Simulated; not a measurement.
# Calculated quadrupolar parameters for Ag2SnO3

The cell is a computed structure from the Materials Project (it need not be an observed phase).

Space group P6_322 (No. 182); a = 5.6614, c = 12.7298 Å, γ = 120.00°.

```csv
site,Wyckoff,site symmetry,x,y,z
Ag1,6g,.2.,0.6787,0.6787,0.0000
Ag3,2d,3.2,0.6667,0.3333,0.2500
Sn9,2c,3.2,0.6667,0.3333,0.7500
Sn10,2b,3.2,0.0000,0.0000,0.7500
O,12i,1,0.7201,0.6662,0.8380
```

One atom of each set is listed.

All values are calculated (DFT, r2SCAN, plane waves and PAW, scalar-relativistic, 500 eV cutoff, Γ-centred 7×7×3 k-points, Fermi–Dirac smearing 0.05 eV), not measured.

Conventions: |V_zz| ≥ |V_yy| ≥ |V_xx|, η = (V_xx − V_yy)/V_zz, C_Q = eQV_zz/h.

17O: I = 5/2, Q = -25.58 mb. Q values from Pyykkö, Mol. Phys. 116, 1328 (2018).

```tsv
site	atoms	first shell	V_zz (10²¹ V/m²)	η	C_Q (MHz)
Ag1	6	2 O at 2.08 Å, angle 175°	-19.12	0.02	–
Ag3	2	6 O at 2.46 Å	4.14	0.00	–
Sn9	2	6 O at 2.08 Å	2.93	0.00	–
Sn10	2	6 O at 2.08 Å	3.10	0.00	–
O	12	2 Ag at 2.08–2.46 Å, 2 Sn at 2.08 Å	-6.69	0.01	4.14
```

An axis of threefold or higher order runs through Ag3, Sn9 and Sn10, so V_zz lies along it and η is zero. At Ag1 V_zz points along the line of its two bonds (within 1°).

Ag, Sn have no stable isotope with a ground-state quadrupole moment in the table, so no C_Q is given.

Without spin–orbit coupling (the program notes it for Ag and Sn) the gradients can shift by some per cent, and by up to a factor of two, as the program warns. With a gap of 0.21 eV under a smearing of 0.05 eV the band edges are partly filled, so small gradients can hang on the smearing and the k-mesh. With these PAW files V_zz is typically within 2 to 3 % of all-electron values, but misses above 10 % occur on Sn.

Run time: the run behind this (24 atoms in its input) needed 5 min (wall time) on one thread of Arm Neoverse V1. The command was `dft run input.yaml --threads 1 --pin off --max-ram 2560MiB --backend cpu --events-out ev --progress --plain --runs-dir out`. The host was shared, and the program was a development build.
